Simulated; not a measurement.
# Co$_{3}$O$_{4}$: pressure against volume

Co$_{3}$O$_{4}$, Fd-3m, a = 8.044 Å. The structure is a COD entry; whether it is the stable form wasn't checked. The program: r2SCAN, PAW, 500 eV, Γ-centred 6×6×6 mesh on 14 atoms, Gaussian smearing 0.02 eV; collinear spin, largest moment 2.4 μB. Shape and atoms are relaxed at each volume; pressure is positive in compression.

| V (Å³/atom) | P (GPa) |
| --- | --- |
| 8.180 | ? |
| 8.459 | 27.20 |
| 8.738 | 16.61 |
| 9.017 | 7.63 |
| 9.296 | 0.02 |
| 9.575 | -6.43 |
| 9.854 | -11.89 |
| 10.225 | -17.90 |

Take V0 = 9.296 Å³/atom, count pressures from its P0 = 0.02 GPa, fit the third-order Birch–Murnaghan form to the other rows, and predict the missing pressure.

With the Eulerian strain f = ½[(V0/V)^(2/3) − 1] and y = (P − P0)/[3f(1 + 2f)^(5/2)], the form is the line y = B0 + 1.5 B0 (B0′ − 4) f. Rows (f, y): 0.03246, 238.5; 0.02107, 236.7; 0.01026, 235.0; -0.00976, 231.4; -0.01906, 229.5; -0.03076, 227.6. Means f = 0.0007017, y = 233.12; Σ(Δf)² = 0.003005, ΣΔfΔy = 0.5249; the slope is their ratio. y = 233.0 + 174.7 f GPa, so B0 = 233.0 GPa and B0′ = 4 + 2 × (174.7)/(3 × 233.0) = 4.50. At V = 8.180, f = 0.04450, y = 240.77 and P = 39.80 GPa. The run gave 39.73 GPa, so the fit is 0.07 GPa too high, a small miss on the scale of the series.

The state reached may not be the lowest one. The program reads another magnetic order as possibly lower. Moments started parallel, and an antiferromagnetic order may lie lower.

Cost: 8 runs of about 51 core-minutes in all, on Intel Xeon Platinum 8259CL (Skylake/Cascade Lake) (shared hosts).